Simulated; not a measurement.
# MoS2: relaxation of cell and atoms with RPBE

Aim: the relaxation of cell and atoms of MoS2 with RPBE.

All numbers are computed with an electronic-structure code; they aren't measurements. Logs are shortened: lines on timing, memory, paths and dates and some standing lists are left out, and cuts for length are marked.

### Step 1. The slab as given

The cell holds a slab with vacuum, 9 atoms: a = 3.184 Å, b = 3.184 Å, c = 28.387 Å, α = 90.00°, β = 90.00°, γ = 120.00°.

### Step 2. Relaxation of cell and atoms, RPBE

The input, input.yaml:

```yaml
crystal:
  lattice:
    - [3.1840155185, 0.0, 0.0]
    - [-1.5920077592, 2.757438325, 0.0]
    - [0.0, 0.0, 28.3873198]
  atoms:
    - { symbol: Mo, position: [0.3333333333, 0.6666666667, 0.22816477] }
    - { symbol: Mo, position: [0.3333333333, 0.6666666667, 0.77183523] }
    - { symbol: Mo, position: [0.6666666667, 0.3333333333, 0.0] }
    - { symbol: S, position: [0.6666666667, 0.3333333333, 0.17349309] }
    - { symbol: S, position: [0.6666666667, 0.3333333333, 0.71718751] }
    - { symbol: S, position: [0.3333333333, 0.6666666667, 0.94533412] }
    - { symbol: S, position: [0.6666666667, 0.3333333333, 0.28281249] }
    - { symbol: S, position: [0.6666666667, 0.3333333333, 0.82650691] }
    - { symbol: S, position: [0.3333333333, 0.6666666667, 0.05466588] }
hamiltonian:
  xc: rpbe
  pseudopotentials: { kind: paw }
kpoints:
  mp_grid: { grid: [10, 10, 1] }
scf:
  occupations: { method: fermi_dirac, width: 0.05 }
output:
  forces: true
  stress: true
  eigenvalues: true
relax:
  f_tol: 0.01
  max_steps: 40
  cell: { stress_tol: 0.05 }
```

Potentials or basis: built-in PAW.

The run is started by

```console
$ dft run input.yaml --threads 4 --pin off --max-ram 11264MiB --backend cpu --events-out ev --progress --plain --runs-dir out
```

Standard output:

```text
Warning: RAYON_NUM_THREADS=4 ignored (pool sized by the plan → 4); use --threads N
Engine: dft, aarch64-unknown-linux-gnu
Pseudopotentials: kind: paw
Pseudopotential: Mo, paw, valence charge 14, recommended cutoff 420 eV (normal), Mo.paw
Pseudopotential: S, paw, valence charge 6, recommended cutoff 420 eV (normal), S.paw
Functional definition: RPBE
  parameter kappa = 0.804
  parameter beta = 0.06672455060314922
  exchange = rpbe_x(kappa = kappa, mu = beta*pi^2/3)
  correlation = pbe_c(beta = beta)
Crystal: 9 atoms, lattice volume = 249.233 Å³
Basis set: ecut = 420 eV, 4895 PW (Γ), exchange–correlation on 48×48×384 points (8 copies of the dense FFT grid, shifted against one another)
Bands: 48, of which v1, the nominal top of the filled ones, is band 39 counted from 1 (38 counted from 0)
Symmetry: 12 space group operations
Space group: P-6m2 (ITA 187), of the structure as read, at distance tolerance 6.3e-5 Å
k-points: 14 of 100 (time reversal used)
Non-local potential: Mo, projectors of the file, l = 0: 3, l = 1: 2, l = 2: 2, l = 3: 1
Non-local potential: S, projectors of the file, l = 0: 2, l = 1: 2, l = 2: 2
PAW form: soft (Blöchl's): semilocal exchange-correlation on the pseudo side does not see the compensation charge
PAW frozen core: Mo, regenerated for the run's functional, and the local potential with it (the file was generated under x = pbe(κ = 0.804, μ = 0.2195149727645171), c = pbe(β = 0.06672455060314922))
PAW frozen core: S, regenerated for the run's functional, and the local potential with it (the file was generated under x = pbe(κ = 0.804, μ = 0.2195149727645171), c = pbe(β = 0.06672455060314922))
PAW one-centre angular grid: Mo, 590 points (default); XC on 64 Gauss nodes
PAW one-centre angular grid: S, 110 points (default); XC on 64 Gauss nodes
Initial density: superposition of atomic densities (neutral atoms: chi_scale 0, normalization atom), corrected by the library's trained network
Initial wavefunctions: pseudopotential atomic-orbital guess
Functional: x = rpbe, c = pbe(β = 0.06672455060314922)
SCF iter   1: F=—  HF=-20329.968123 eV  |F-HF|=—  |Δ(HF+E_count)|=         —  Δρ=4.93e-3  dr2=8.32e-2  ethr=1.77e-3  ⟨swp⟩=9.3  Hψ=3212  notcnv=0
preconditioner: auto → Resta (q_TF=auto, 2.248 Å⁻¹)  ε∞=6.0  [insulator: Δε(μ)=1.235 eV  Ē_g=7.715 eV  σ=0.050 eV  W_gap=1.00  n_scr=20 (ndim 8)  ℏωp=17.3 eV  f_vac=0.330  D(μ)=0.00/eV (n_scr^D=0)  ε∞_Penn≈6.0  vacuum switching on, ρ_ref=4.3e-3 e/Å³]
SCF iter   2: F=—  HF=-20329.982208 eV  |F-HF|=—  |Δ(HF+E_count)|=   1.41e-2  Δρ=2.80e-3  dr2=1.03e-2  ethr=1.07e-4  ⟨swp⟩=2.0  Hψ=1077  notcnv=0  defer=16
SCF iter   3: F=—  HF=-20329.989287 eV  |F-HF|=—  |Δ(HF+E_count)|=   7.08e-3  Δρ=1.54e-3  dr2=3.19e-3  ethr=1.32e-5  ⟨swp⟩=2.3  Hψ=1018  notcnv=0  defer=16
SCF iter   4: F=—  HF=-20329.993369 eV  |F-HF|=—  |Δ(HF+E_count)|=   4.08e-3  Δρ=4.01e-4  dr2=8.92e-4  ethr=4.09e-6  ⟨swp⟩=2.0  Hψ=1032  notcnv=0  defer=16
SCF iter   5: F=—  HF=-20329.993459 eV  |F-HF|=—  |Δ(HF+E_count)|=   8.96e-5  Δρ=1.42e-4  dr2=1.25e-4  ethr=1.14e-6  ⟨swp⟩=2.1  Hψ=952  notcnv=0  defer=16
SCF iter   6: F=—  HF=-20329.993554 eV  |F-HF|=—  |Δ(HF+E_count)|=   9.54e-5  Δρ=5.26e-5  dr2=1.52e-5  ethr=1.60e-7  ⟨swp⟩=2.0  Hψ=1015  notcnv=0  defer=16
SCF iter   7: F=—  HF=-20329.993477 eV  |F-HF|=—  |Δ(HF+E_count)|=   7.69e-5  Δρ=1.58e-5  dr2=8.64e-7  ethr=1.96e-8  ⟨swp⟩=2.2  Hψ=1054  notcnv=0  defer=16
SCF iter   8: F=—  HF=-20329.993478 eV  |F-HF|=—  |Δ(HF+E_count)|=   9.01e-7  Δρ=1.15e-5  dr2=8.49e-7  ethr=1.11e-9  ⟨swp⟩=3.0  Hψ=1432  notcnv=0  defer=16
SCF iter   9: F=-20329.993478 eV  HF=-20329.993478 eV  |F-HF|=1.20e-8  |Δ(HF+E_count)|=   7.95e-8  Δρ=2.68e-6  dr2=3.39e-8  ethr=1.28e-10  ⟨swp⟩=8.9  Hψ=3217  notcnv=0
SCF 1 converged in 9 iterations: F = -20329.993478 eV  dr2 = 3.39e-8
[... 253 lines left out ...]
SCF iter   3: F=—  HF=-20330.179306 eV  |F-HF|=—  |Δ(HF+E_count)|=   1.88e-4  Δρ=6.65e-6  dr2=1.15e-7  ethr=4.82e-10  ⟨swp⟩=3.1  Hψ=1533  notcnv=0
SCF iter   4: F=—  HF=-20330.179310 eV  |F-HF|=—  |Δ(HF+E_count)|=   4.19e-6  Δρ=2.88e-6  dr2=2.94e-8  ethr=1.47e-10  ⟨swp⟩=2.4  Hψ=990  notcnv=0
SCF iter   5: F=—  HF=-20330.179310 eV  |F-HF|=—  |Δ(HF+E_count)|=   3.97e-7  Δρ=1.04e-6  dr2=5.96e-9  ethr=3.76e-11  ⟨swp⟩=2.1  Hψ=904  notcnv=0
SCF iter   6: F=—  HF=-20330.179310 eV  |F-HF|=—  |Δ(HF+E_count)|=   3.95e-8  Δρ=4.24e-7  dr2=1.63e-9  ethr=7.64e-12  ⟨swp⟩=2.0  Hψ=965  notcnv=0
SCF iter   7: F=—  HF=-20330.179310 eV  |F-HF|=—  |Δ(HF+E_count)|=   1.52e-8  Δρ=1.38e-7  dr2=1.92e-10  ethr=2.09e-12  ⟨swp⟩=2.4  Hψ=1019  notcnv=0
SCF iter   8: F=-20330.179310 eV  HF=-20330.179310 eV  |F-HF|=7.28e-11  |Δ(HF+E_count)|=   2.11e-9  Δρ=5.66e-8  dr2=2.03e-11  ethr=1.00e-12  ⟨swp⟩=6.0  Hψ=2594  notcnv=0
SCF 17 converged in 8 iterations: F = -20330.179310 eV  dr2 = 2.03e-11
relax step  17: F+E_penalty+E_count = -20330.17931021 eV  Δ(F+E_penalty+E_count) = -1.094e-3 eV  max|allowed force component| = 6.072e-3 eV/Å  Δτ_max = 0.0000 Å  P = +0.010 GPa  Ω = 260.716 Å³  stress off target by 2.59e-2 GPa  SCF on the basis re-selected at this cell (its energy is not comparable with the rows above)  (8 SCF iters)
basis re-selected at this cell: Δ(F+E_penalty+E_count) = -1.094e-3 eV, ΔP = -0.001 GPa vs the last step (what re-selecting the basis moved, of the pressure what is left beyond the Pulay correction that the steps carried, after the strain that the cell walked since its last selection, with what the two solves' SCF thresholds leave and, on support functions, any second-order correction that the steps lacked; it is no measure of the basis error at this ecutwfc). The dense FFT grid was sized anew with the basis: this SCF ran on 24×24×200 points, the steps before it on 24×24×192, so part of this shift can come from that change (see relax.cell in the input reference). This SCF's stress stands 2.59e-2 GPa from its target on what of the cell is left free (relax.cell.stress_tol is 5.00e-2 GPa) and its largest allowed force component is 6.07e-3 eV/Å (relax.f_tol is 1.00e-2 eV/Å): within both
SCF converged after 8 iterations
Free energy (F): -20330.179310 eV
Harris-Foulkes:  -20330.179310 eV  (|F-HF|=7.28e-11)
Internal energy: -20330.179310 eV  (E = F + TS)
E sigma→0 (E₀):  -20330.179310 eV
Entropy (-TS):   -0.000000 eV (-0.000 meV/atom)
Fermi energy:    4.987717 eV
--- Per-component energies (eV) ---
  E_band       = -942.604077
  E_kinetic    = 1960.031737
  E_local      = -21645.593192  (includes V_loc(G=0)·N_el)
  E_nonlocal   = 591.447617
  E_hartree    = 9908.615319
  E_xc         = -1134.532093
  E_vxc        = -1210.657905  (∫ρ·V_xc dr)
  E_paw        = -13243.727228  (= ΣΔE_a)
  E_vpaw       = -455.062856  (= ΣTr[D̂ρ^β])
  E_aug_tail   = 0.000144  (compensation charges beyond the density's cutoff)
  E_ewald      = 3234.071043
  E_core_change = -0.492657  (= ΣΔE_core)
  E_smearing   = -0.000000  (= −TS)
  E_closure    = -0.000000  (closes the sum)
  Σ components = -20330.179310   (vs F -20330.179310, Δ=0.00e0)
--- Forces (eV/Å), atoms counted from 1 ---
  atom   1  Mo    -0.00000000    -0.00000000    -0.00138487
  atom   2  Mo     0.00000000    -0.00000000     0.00138487
  atom   3  Mo     0.00000000     0.00000000    -0.00000000
  atom   4  S      0.00000000     0.00000000    -0.00439178
  atom   5  S      0.00000000    -0.00000000    -0.00607183
  atom   6  S     -0.00000000     0.00000000    -0.00150798
  atom   7  S      0.00000000    -0.00000000     0.00607183
  atom   8  S      0.00000000     0.00000000     0.00439178
  atom   9  S     -0.00000000     0.00000000     0.00150798
  max |Σ_I F_I| component: 2.08e-17 eV/Å
--- Stress (GPa, compression-positive) ---
        0.002655      -0.000000      -0.000000
       -0.000000       0.002655       0.000000
       -0.000000       0.000000       0.025935
  P = ⅓ Tr σ = 0.0104 GPa (0.104 kbar)
--- Band table (eV; the first three rows and the last of 14) ---
  k-point 0: bands = ["-56.8014", "-56.8014", "-56.8014", "-30.9146", "-30.9146", "-30.9146", "-30.7406", "-30.7406", "-30.7406", "-30.7406", "-30.7405", "-30.7405", "-9.8734", "-9.8724", "-9.8707", "-8.5941", "-8.5915", "-8.5891", "-1.3979", "-1.3806", "-1.3628", "1.5138", "1.5138", "1.5138", "1.5138", "1.5151", "1.5151", "2.3405", "2.4183", "2.5000", "2.5918", "2.5918", "2.5918", "2.5918", "2.5928", "2.5928", "4.1098", "4.1732", "4.2336", "6.8049", "6.8049", "6.8051", "6.8051", "6.8052", "6.8052", "7.0448", "7.0448", "7.0459"]
  k-point 1: bands = ["-56.7982", "-56.7982", "-56.7982", "-30.9082", "-30.9082", "-30.9081", "-30.7736", "-30.7736", "-30.7735", "-30.7481", "-30.7481", "-30.7480", "-9.7330", "-9.7320", "-9.7304", "-8.5363", "-8.5339", "-8.5315", "-1.2380", "-1.2209", "-1.2032", "1.2044", "1.2044", "1.2056", "1.6602", "1.6603", "1.6615", "1.7501", "1.7816", "1.8123", "2.3719", "2.3719", "2.3729", "2.9618", "3.0018", "3.0467", "4.0354", "4.0831", "4.1275", "6.6399", "6.6458", "6.6586", "6.6827", "6.7137", "6.7400", "6.8896", "6.8908", "6.8914"]
  k-point 2: bands = ["-56.7899", "-56.7899", "-56.7899", "-30.8913", "-30.8913", "-30.8913", "-30.8592", "-30.8592", "-30.8591", "-30.7678", "-30.7678", "-30.7677", "-9.3443", "-9.3434", "-9.3418", "-8.3766", "-8.3747", "-8.3727", "-0.8812", "-0.8661", "-0.8503", "0.5707", "0.5719", "0.5742", "0.9990", "1.0154", "1.0317", "1.8941", "1.8941", "1.8951", "2.0543", "2.0543", "2.0555", "2.9437", "2.9793", "3.0165", "3.6865", "3.7027", "3.7173", "6.2583", "6.3149", "6.3757", "6.5622", "6.5635", "6.5644", "6.7025", "6.7376", "6.7710"]
  k-point 13: bands = ["-56.7646", "-56.7646", "-56.7646", "-31.0089", "-31.0089", "-31.0088", "-30.9343", "-30.9343", "-30.9341", "-30.8398", "-30.8398", "-30.8398", "-7.8878", "-7.8878", "-7.8870", "-7.7551", "-7.7550", "-7.7545", "-1.0848", "-1.0842", "-1.0828", "-0.6015", "-0.6003", "-0.5986", "0.3729", "0.3734", "0.3744", "0.6756", "0.6786", "0.6820", "1.2068", "1.2120", "1.2169", "2.1125", "2.1152", "2.1172", "3.9818", "3.9834", "3.9853", "5.8375", "5.8388", "5.8406", "7.2073", "7.2288", "7.2501", "7.4111", "7.4217", "7.4309"]
--- Relaxed structure (16 steps of the walk, 16 accepted, 1 SCFs on fresh bases) ---
  F+E_penalty+E_count = -20330.17931021 eV   max|allowed force component| = 6.072e-3 eV/Å   (the final SCF, on the basis selected at the relaxed cell)
  cell:  # Å, volume = 260.7159 Å³
    - [3.209717605868769, -2.9100516804882246e-11, 2.3970787980669457e-32]
    - [-1.6048588029091828, 2.7796969856710727, 8.098817794248045e-33]
    - [2.137132876160743e-31, 2.0676326200254345e-31, 29.22154663468256]
  atoms:
    - { symbol: Mo, position: [0.3333333333333333, 0.6666666666666665, 0.2804903015451191] }
    - { symbol: Mo, position: [0.3333333333333333, 0.6666666666666665, 0.7195096984548806] }
    - { symbol: Mo, position: [0.6666666666666665, 0.33333333333333326, 2.529237621092752e-19] }
    - { symbol: S, position: [0.6666666666666665, 0.33333333333333326, 0.22697230534318236] }
    - { symbol: S, position: [0.6666666666666665, 0.33333333333333326, 0.6659962688305172] }
    - { symbol: S, position: [0.3333333333333333, 0.6666666666666665, 0.9464770140477613] }
    - { symbol: S, position: [0.6666666666666665, 0.33333333333333326, 0.33400373116948295] }
    - { symbol: S, position: [0.6666666666666665, 0.33333333333333326, 0.7730276946568178] }
    - { symbol: S, position: [0.3333333333333333, 0.6666666666666665, 0.053522985952238644] }
```

Wall time 99 s (4 threads of Arm Neoverse V1, shared host); peak memory 0.67 GiB.

Results:

```
Free energy                            : -20330.1793 eV
Relaxed volume                         : 28.97 Å³/atom
Relaxed cell                           : a = 3.210 Å, b = 3.210 Å, c = 29.222 Å, α = 90.00°, β = 90.00°, γ = 120.00°
Space group after relaxing (to 0.05 Å) : P-6m2 (No. 187)
Energy gained by relaxing              : 20.6 meV/atom
Ionic steps                            : 17
Largest force after relaxing           : 0.006 eV/Å
Band gap on the k mesh                 : 1.60 eV, indirect (least direct gap 1.85 eV)
```

Forces in eV/Å, atoms in the order of the input:
```
Mo   0.000  0.000 -0.001
Mo   0.000  0.000  0.001
Mo   0.000  0.000  0.000
S    0.000  0.000 -0.004
S    0.000  0.000 -0.006
S    0.000  0.000 -0.002
S    0.000  0.000  0.006
S    0.000  0.000  0.004
S    0.000  0.000  0.002
```

The path:
```csv
step,energy change (eV),largest force (eV/Å),volume (Å³)
1,0.0000,0.3947,249.23
2,-0.1044,0.1420,265.86
3,-0.1545,0.0468,268.21
4,-0.1725,0.0240,272.74
5,-0.1787,0.0197,277.39
6,-0.1798,0.0199,279.75
7,-0.1801,0.0080,280.57
8,-0.1803,0.0041,280.72
9,-0.1808,0.0113,280.17
10,-0.1817,0.0187,277.80
11,-0.1825,0.0114,274.37
12,-0.1835,0.0131,269.23
13,-0.1840,0.0092,266.86
14,-0.1845,0.0103,263.30
15,-0.1846,0.0038,262.39
16,-0.1847,0.0062,260.72
17,-0.1858,0.0061,260.72
```

Final structure:
```
Mo S
1.0
     3.20972    0.00000    0.00000
    -1.60486    2.77970    0.00000
     0.00000    0.00000   29.22155
Mo S
3 6
Cartesian
  0.0000 1.8531 8.1964
  0.0000 1.8531 21.0252
  1.6049 0.9266 0.0000
  1.6049 0.9266 6.6325
  1.6049 0.9266 19.4614
  0.0000 1.8531 27.6575
  1.6049 0.9266 9.7601
  1.6049 0.9266 22.5891
  0.0000 1.8531 1.5640
```

Caveat: the plane-wave basis is chosen anew once the cell has moved, so the energies of steps on either side of that aren't comparable; the PAW data sets come from PBE, with cores solved anew for the run's functional, which leaves a small shift of forces and pressure. A hybrid or GW would open this gap; RPBE tends to underestimate it.
